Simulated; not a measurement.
# An input for Sc₂Si₂O₇

```yaml
crystal:
  lattice:
    - [3.28, -4.29, 0.0]
    - [3.28, 4.29, 0.0]
    - [-1.07674, 0.0, 4.61608]
  atoms:
    - { symbol: Sc, position: [0.6895018056, 0.3104981944, 0.5] }
    - { symbol: Sc, position: [0.3104981944, 0.6895018056, 0.5] }
    - { symbol: Si, position: [0.2232959978, 0.2232959978, 0.9062026223] }
    - { symbol: Si, position: [0.7767040022, 0.7767040022, 0.0937973777] }
    - { symbol: O, position: [0.0, 0.0, 0.0] }
    - { symbol: O, position: [0.3947398875, 0.3947398875, 0.2196408717] }
    - { symbol: O, position: [0.6052601125, 0.6052601125, 0.7803591283] }
    - { symbol: O, position: [0.0770126672, 0.3919563187, 0.71109301] }
    - { symbol: O, position: [0.6080436813, 0.9229873328, 0.28890699] }
    - { symbol: O, position: [0.9229873328, 0.6080436813, 0.28890699] }
    - { symbol: O, position: [0.3919563187, 0.0770126672, 0.71109301] }
kpoints:
  mp_grid: { grid: [5, 5, 5] }
scf:
  occupations: { method: fermi_dirac, width: 0.02 }
  max_iter: 2
hamiltonian:
  xc: pbe
  pseudopotentials: { kind: paw }
output:
  forces: true
  stress: true
  populations: true
  efg:
    quadrupole_moments_barn: { Sc: -0.22, O: -0.02558 }
    contact_densities: true
```

```sh
dft run input.yaml --threads 1 --pin off --max-ram 2560MiB --backend cpu --events-out ev --progress --plain --runs-dir out
```

**Question.** Does this calculation finish, and if not, why?

**Answer.** The run did not converge. The input holds a cap of too few SCF iterations. The program says:

```
Error: did not converge after 2 iterations: dr2 = 2.47e-4 (threshold 1.00e-7), under the density mixer `msr1`, which `scf.mixing.algorithm: auto` chose by the deck's other keys (type `scf.mixing.algorithm: msr1` to keep it); raise `scf.max_iter`, which need not help a stalled SCF, or adjust the mixing (`scf.mixing`) or, under a smearing, its width (`scf.occupations.width`, in either direction: another width is another result) …
```

```
SCF iter   1: F=—  HF=-9532.689585 eV  |F-HF|=—  |Δ(HF+E_count)|=         —  Δρ=1.46e-3  dr2=8.41e-4  ethr=1.77e-3  ⟨swp⟩=6.4  Hψ=17247  notcnv=0
preconditioner: auto → Resta (q_TF=auto, 2.473 Å⁻¹)  ε∞=3.9  [insulator: Δε(μ)=4.384 eV  Ē_g=15.761 eV  σ=0.020 eV  W_gap=1.00  n_scr=32 (ndim 8)  ℏωp=26.9 eV  f_vac=0.053  D(μ)=0.00/eV (n_scr^D=0)  ε∞_Penn≈3.9]
SCF iter   2: F=—  HF=-9532.691038 eV  |F-HF|=—  |Δ(HF+E_count)|=   1.45e-3  Δρ=7.89e-4  dr2=2.47e-4  ethr=1.17e-6  ⟨swp⟩=4.1  Hψ=8070  notcnv=0
```

Against a sound input the change was `scf.max_iter`: not typed → 2.

With the sound settings the run converges and gives V_zz (10²¹ V/m²) Sc 3.87 (η 0.39), Si 1.98 (η 0.35), O5 9.76 (η 0.13), O6 5.90 (η 0.83), O8 5.08 (η 0.41); a site carries the number of its first atom in the input. These hold for the positions as typed, which a relaxation reached. The database positions were far from equilibrium, so the relaxed structure may not be the compound's real one.

Cost: of two timed runs behind this (inputs of 11 atoms; 1 unconverged or failed), the shorter lasted 4.8 s of wall time and the longer 40 s, on one thread of Intel Xeon 6975P-C (Granite Rapids). The hosts were shared, and the program was a development build.
